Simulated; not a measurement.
The cell is the one relaxed in the Materials Project (mp-1104), not relaxed further here; entries there can be hypothetical. The listed cell was then made from it by scaling, straining or moving an atom.

An input for LaMg: DFT, PBEsol, all-electron LAPW, scalar-relativistic.

```yaml
crystal:
  lattice:
    - [3.97751685, 0.0, 0.0]
    - [0.0, 3.97751685, 0.0]
    - [0.0, 0.0, 3.97751685]
  atoms:
    - { symbol: La, position: [0.5, 0.5, 0.512570657] }
    - { symbol: Mg, position: [0.0, 0.0, 0.0] }
kpoints:
  mp_grid: { grid: [8, 8, 8] }
scf:
  occupations: { method: fermi_dirac, width: 0.08 }
hamiltonian:
  xc: pbesol
  pseudopotentials: { kind: all_electron, lapw: { basis_error: 0.00025 } }
output:
  forces: true
  stress: true
  eigenvalues: true
```

Set-up and iterations as logged by the program (the results part is left out, to be predicted):

```
LAPW: plane waves up to 6.084 Å⁻¹, error target 2.5e-4 eV per atom; small_component_spin mean_spin; Mg in spheres of 1.551 Å, 10 of its electrons in bands, Dirac shells []; La in spheres of 1.865 Å, 27 of its electrons in bands, Dirac shells []
Engine: dft
Pseudopotentials: kind: all_electron
Pseudopotential: La, LAPW, valence charge 27, Koelling and Harmon's equation, gaussian nucleus
Pseudopotential: Mg, LAPW, valence charge 10, Koelling and Harmon's equation, gaussian nucleus
Functional definition: PBEsol
  exchange = pbesol_x
  correlation = pbesol_c
Crystal: 2 atoms, lattice volume = 62.927 Å³
Basis set: ecut = 141.01948468049423 eV, 251 PW (Γ), exchange–correlation at level 2
Bands: 23, of which v1, the nominal top of the filled ones, is band 19 counted from 1 (18 counted from 0)
Symmetry: 8 space group operations
Space group: P4mm (ITA 99), of the structure as read, at distance tolerance 4.0e-5 Å
k-points: 75 of 512 (time reversal used)
Non-local potential: La, projectors of the file, none
Non-local potential: Mg, projectors of the file, none
Initial density: superposition of atomic densities (chi_scale 0.1, normalization cell, long waves kept (reshape's long-wave potential 0.00 eV rms))
Initial wavefunctions: plane waves of lowest kinetic energy (no species holds an atomic orbital)
Functional: x = pbesol(κ = 0.804, μ = 0.12345679012345678), c = pbesol(β = 0.046)
iter 1 solved again at ethr=2.56e-4 eV; its pass at ethr=1.00e-1 eV (dr2=9.48e-2 eV) is discarded
SCF iter   1: F=—  HF=-236459.296276 eV  |F-HF|=—  |Δ(HF+E_count)|=         —  Δρ=8.54e-3  dr2=9.52e-2  ethr=2.56e-4  ⟨swp⟩=2.8  Hψ=11392  notcnv=0
SCF iter   2: F=—  HF=-236459.251241 eV  |F-HF|=—  |Δ(HF+E_count)|=   4.50e-2  Δρ=5.42e-3  dr2=3.46e-2  ethr=2.56e-4  ⟨swp⟩=2.1  Hψ=5871  notcnv=0
SCF iter   3: F=—  HF=-236459.238521 eV  |F-HF|=—  |Δ(HF+E_count)|=   1.27e-2  Δρ=2.76e-3  dr2=9.67e-3  ethr=9.34e-5  ⟨swp⟩=2.0  Hψ=5664  notcnv=0
SCF iter   4: F=—  HF=-236459.236714 eV  |F-HF|=—  |Δ(HF+E_count)|=   1.81e-3  Δρ=1.31e-3  dr2=1.94e-3  ethr=2.61e-5  ⟨swp⟩=2.1  Hψ=5678  notcnv=0
iter 5 solved again at ethr=5.07e-7 eV; its pass at ethr=5.24e-6 eV (dr2=1.87e-4 eV) is discarded
SCF iter   5: F=—  HF=-236459.236652 eV  |F-HF|=—  |Δ(HF+E_count)|=   6.21e-5  Δρ=3.40e-4  dr2=1.88e-4  ethr=5.07e-7  ⟨swp⟩=2.0  Hψ=9191  notcnv=0
SCF iter   6: F=—  HF=-236459.236569 eV  |F-HF|=—  |Δ(HF+E_count)|=   8.23e-5  Δρ=1.70e-4  dr2=3.91e-5  ethr=5.07e-7  ⟨swp⟩=2.0  Hψ=5647  notcnv=0
SCF iter   7: F=—  HF=-236459.236561 eV  |F-HF|=—  |Δ(HF+E_count)|=   8.74e-6  Δρ=6.34e-5  dr2=4.80e-6  ethr=1.06e-7  ⟨swp⟩=2.1  Hψ=5653  notcnv=0
SCF iter   8: F=—  HF=-236459.236560 eV  |F-HF|=—  |Δ(HF+E_count)|=   4.72e-7  Δρ=1.28e-5  dr2=1.59e-7  ethr=1.30e-8  ⟨swp⟩=2.1  Hψ=5655  notcnv=0
SCF iter   9: F=-236459.236560 eV  HF=-236459.236560 eV  |F-HF|=7.94e-8  |Δ(HF+E_count)|=   3.99e-8  Δρ=7.10e-6  dr2=7.65e-8  ethr=4.29e-10  ⟨swp⟩=2.8  Hψ=5744  notcnv=0
```

(1) What pressure will this run report?

(2) How large will the largest force be?

## Answers

(1) -1.59 GPa (positive in compression).

(2) 0.136 eV/Å.

Timing: the run behind this (2 atoms in its input) took 28 s of wall time on one thread (processor not recorded). The program was a development build.
